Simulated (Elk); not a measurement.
**NdO: Fourier components of the all-electron density**

```
Nd O
1.0
     0.00000    2.52582    2.52582
     2.52582    0.00000    2.52582
     2.52582    2.52582    0.00000
Nd O
1 1
Direct
  0.00000 0.00000 0.00000
  0.50000 0.50000 0.50000
```

Atom numbers follow the list: Nd1, O2.

Conventional cell: a = 5.052 Å, b = 5.052 Å, c = 5.052 Å, α = 90.00°, β = 90.00°, γ = 90.00°. Around Nd (atom 1) lie 6 O at 2.53 Å. O (atom 2) has 6 Nd at 2.53 Å as nearest neighbours.

Structure from Materials Project entry mp-754545 (possibly hypothetical), not relaxed further.

Where the f shell is localised, expect the real compound to differ from this run without U.

Runs of this kind can end on a higher state of the open shell or of the magnetic order, so this needn't be the ground state of the method.

Spin–orbit coupling is left out, though it moves levels of the heavy atoms by tenths of an eV or more.

Method: Elk 11.2.3 with local patches, DFT, PBE, all-electron APW+lo, Dirac cores, scalar-relativistic bands.

Numerical set-up: a Γ-centred 11×11×11 k mesh, Fermi–Dirac smearing of 0.0544 eV, R·Kmax = 8 on the mean sphere radius, lmax = 10, spin-polarised from start moments Nd1 up, ending with a cell moment of 3.65 μB; no run of a second program bears this one out, and levels, gaps and moments can depend on Elk's basis and start.

|F| is in electrons for the cell listed above (2 atoms), for atoms at rest (no thermal factor, no anomalous dispersion); h k l refer to that cell's reciprocal vectors, one member of each set of equal d and |F|.

| h k l | count | d (Å) | sin θ/λ (1/Å) | F modulus (e) |
| --- | --- | --- | --- | --- |
| 1 0 0 | 8 | 2.9166 | 0.171 | ? |
| 1 0 1 | 6 | 2.5258 | 0.198 | 54.46 |
| 1 0 -1 | 12 | 1.7860 | 0.280 | 47.63 |
| 2 1 2 | 24 | 1.5231 | 0.328 | 36.66 |
| 0 2 0 | 8 | 1.4583 | 0.343 | 43.20 |
| 2 0 2 | 6 | 1.2629 | 0.396 | 39.89 |
| 0 2 -1 | 24 | 1.1589 | 0.431 | 32.58 |
| 2 -1 1 | 24 | 1.1296 | 0.443 | 37.45 |
| 3 2 3 | 24 | 1.0312 | 0.485 | 35.53 |
| 3 0 0 | 8 | 0.9722 | 0.514 | 29.81 |
| 1 -2 -2 | 24 | 0.9722 | 0.514 | 29.66 |
| 4 2 2 | 12 | 0.8930 | 0.560 | ? |
| 1 2 -2 | 48 | 0.8539 | 0.586 | 27.42 |
| 3 3 4 | 24 | 0.8419 | 0.594 | 31.20 |
| 3 0 3 | 6 | 0.8419 | 0.594 | 31.11 |
| 1 3 4 | 24 | 0.7987 | 0.626 | 29.98 |
| 0 4 1 | 24 | 0.7704 | 0.649 | 25.68 |
| 4 2 4 | 24 | 0.7616 | 0.657 | 29.00 |
| 0 0 4 | 8 | 0.7291 | 0.686 | 28.25 |
| 4 0 3 | 24 | 0.7074 | 0.707 | 24.03 |
| 0 3 -2 | 24 | 0.7074 | 0.707 | 24.00 |
| 3 -2 1 | 24 | 0.7005 | 0.714 | 27.19 |
| 2 5 1 | 48 | 0.6751 | 0.741 | 26.51 |
| 1 1 5 | 24 | 0.6577 | 0.760 | 22.82 |
| 4 2 -1 | 48 | 0.6577 | 0.760 | 22.68 |
| 4 0 4 | 6 | 0.6315 | 0.792 | 25.15 |
| 0 2 5 | 24 | 0.6172 | 0.810 | ? |
| 1 5 0 | 24 | 0.6126 | 0.816 | 24.68 |
| 1 4 5 | 24 | 0.6126 | 0.816 | 24.54 |
| 3 0 -3 | 12 | 0.5953 | 0.840 | 23.91 |

Q: Fill in the row 1 0 0.

A: |F| = 43.98 e.

Q: Fill in the row 0 2 5.

A: |F| = 21.61 e.

Q: Fill in the row 4 2 2.

A: |F| = 32.34 e.

Q: What is F(000)?

A: The number of electrons in the cell, 68.

Run time: the Elk run behind this (2 atoms in its input) took 4.9 min on one thread (processor not recorded). Command: `OMP_NUM_THREADS=1 elk`.
